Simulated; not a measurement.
# NiPt: properties at the relaxed cell

The task here is to estimate one member of a computed series from the others.

Computed with an electronic-structure code (DFT PBE, scalar-relativistic, plane waves, PAW, unless a step's input says otherwise).

1 further run of the same task is left out (set aside as unsound or not needed).

### The structure to begin with

The structure is tetragonal, space group P4/mmm (No. 123). The conventional cell has a = 2.719 Å, b = 2.719 Å, c = 3.630 Å, α = 90.00°, β = 90.00°, γ = 90.00°. Ni (site symmetry 4/mmm) is surrounded by 8 Pt at 2.64 Å and 4 Ni at 2.72 Å. Around Pt (site symmetry 4/mmm) lie 8 Ni at 2.64 Å and 4 Pt at 2.72 Å.

Coordinates:

```cif
data_structure
_symmetry_space_group_name_H-M 'P4/mmm'
_symmetry_Int_Tables_number 123
_cell_length_a 2.7189
_cell_length_b 2.7189
_cell_length_c 3.6300
_cell_angle_alpha 90.000
_cell_angle_beta 90.000
_cell_angle_gamma 90.000
_cell_volume 26.83
loop_
_atom_site_label
_atom_site_type_symbol
_atom_site_symmetry_multiplicity
_atom_site_Wyckoff_symbol
_atom_site_fract_x
_atom_site_fract_y
_atom_site_fract_z
_atom_site_occupancy
Ni1 Ni 1 d 0.50000 0.50000 0.50000 1
Pt1 Pt 1 a 0.00000 0.00000 0.00000 1
```

It goes back to an entry of the Materials Project, which need not be the stable form.

It is the result of an earlier relaxation at this level (volume 13.42 Å³/atom; gap on the mesh: none (metal), site moments up to 0.8 μB).

Set-up of the first run:

input.yaml

```yaml
crystal:
  lattice:
    - [2.6913889574, 0.0, 0.0]
    - [0.0, 2.6913889574, 0.0]
    - [0.0, 0.0, 3.5933026578]
  atoms:
    - { symbol: Ni, position: [0.5, 0.5, 0.5], spin: 0.84 }
    - { symbol: Pt, position: [0.0, 0.0, 0.0], spin: 0.39 }
basis:
  ecutwfc: 420
kpoints:
  mp_grid: { grid: [16, 16, 12] }
hamiltonian:
  xc: pbe
scf:
  occupations: { method: gaussian, width: 0.1 }
output:
  forces: true
  stress: true
  eigenvalues: true
  populations: true
magnetization:
  spin_polarized: true
relax:
  adjacent_minimum: "off"
  f_tol: 0.01
  max_steps: 30
  cell: { stress_tol: 0.1, fix: [volume] }
```

The run is started by

```
> dft run input.yaml --threads 1 --pin off --max-ram 2560MiB --backend cpu --events-out ev --progress --plain --runs-dir out
```

Among the steps run: Volume × 0.97; The cell scaled to 1.03 of its volume; Volume × 0.94; The cell scaled to 1.06 of its volume; The cell scaled to 0.91 of its volume; Point at V/V0 = 1.10; Volume × 0.88.

One table of the session follows, with a row left open; its other results are not shown here.

It belongs to the step «Equation of state». 

```
volume (Å³/atom)  energy above the lowest point (meV/atom)  pressure (GPa)  largest moment (μB)
          11.807                                     167.0           36.98                 0.33
          12.209                                      88.8           25.68                 0.59
          12.612                                      36.9           15.67                 0.68
          13.014                                       8.6            7.13                 0.73
          13.417                                       0.0           -0.01                 0.76
          13.819                                       7.9           -5.97                 0.80
          14.222                                         ?               ?                    ?
          14.758                                      75.3          -16.17                 0.86
```

Q: Estimate the row for volume (Å³/atom) = 14.222 from the others.

Worked estimate for «energy above the lowest point (meV/atom)». A straight line through the neighbours (13.819, 7.9) and (14.758, 75.3) gives 7.9 + (75.3 − 7.9) × (14.222 − 13.819) / (14.758 − 13.819) = 36.8; a parabola fitted to 3 rows on both sides gives 28.4.

The run gave: energy above the lowest point (meV/atom): 29.4; pressure (GPa): -10.91; largest moment (μB): 0.82. In «energy above the lowest point (meV/atom)» the line misses by +7.4 and the parabola by -1.0.

Wall time of the runs with 2 atoms in the input, where recorded: PBE cell relaxation, 2.3 min on one thread of Intel Xeon Platinum 8375C (Ice Lake); PBE fixed-volume relaxation (7 runs), 2.8 to 3.7 min each on one thread of Arm Neoverse N1. The times give a sense of scale, and aren't a controlled comparison. The hosts were shared with other jobs. The program was a development build.
